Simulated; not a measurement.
TlCl:

```
Tl Cl
1.0
     3.83400    0.00000    0.00000
     0.00000    3.83400    0.00000
     0.00000    0.00000    3.83400
Tl Cl
1 1
Direct
  0.00000 0.00000 0.00000
  0.50000 0.50000 0.50000
```

* Program: an electronic-structure code
* Task: relaxation of cell and atoms
* Functional: BLYP
* Potentials or basis: built-in PAW
* Cutoff: 420 eV (not typed: the program's choice for these potentials)
* k mesh: 7 × 7 × 7
* Occupations: fermi-dirac, width 0.05 eV
* Spin: no spin polarisation

At the start: volume 28.18 Å³/atom.

Task: How do energy, volume and symmetry change on relaxing?

Result: It ends after 5 steps and the volume is 32.45 Å³/atom (+15.1 %); space group Pm-3m (No. 221, to 0.05 Å).

The path:
```csv
step,energy change (eV),largest force (eV/Å),volume (Å³)
1,0.0000,0.0000,56.36
2,-0.0710,0.0000,61.35
3,-0.0822,0.0000,64.03
4,-0.0827,0.0000,64.89
5,-0.0836,0.0000,64.89
```

Final structure:
```
CELL_PARAMETERS angstrom
4.01849 0.00000 0.00000
0.00000 4.01849 0.00000
0.00000 0.00000 4.01849
ATOMIC_POSITIONS crystal
Tl 0.00000 0.00000 0.00000
Cl 0.50000 0.50000 0.50000
```

Caveat: the volume moved by over 15 %; the plane-wave basis is chosen anew once the cell has moved, so the energies of steps on either side of that aren't comparable; the volume moved by +15 % from the deposited cell, more than functionals usually miss; the PAW data sets come from PBE, with cores solved anew for the run's functional, which leaves a small shift of forces and pressure.

Timing: the BLYP cell relaxation behind this (2 atoms in its input) needed 7.7 s of wall time on 2 threads of Intel Xeon at 2.5 GHz (Skylake/Cascade Lake), with a peak memory of 0.34 GiB. The command was `dft run input.yaml --threads 2 --pin off --max-ram 5632MiB --backend cpu --events-out ev --progress --plain --runs-dir out`. The host was shared, and the program was a development build.
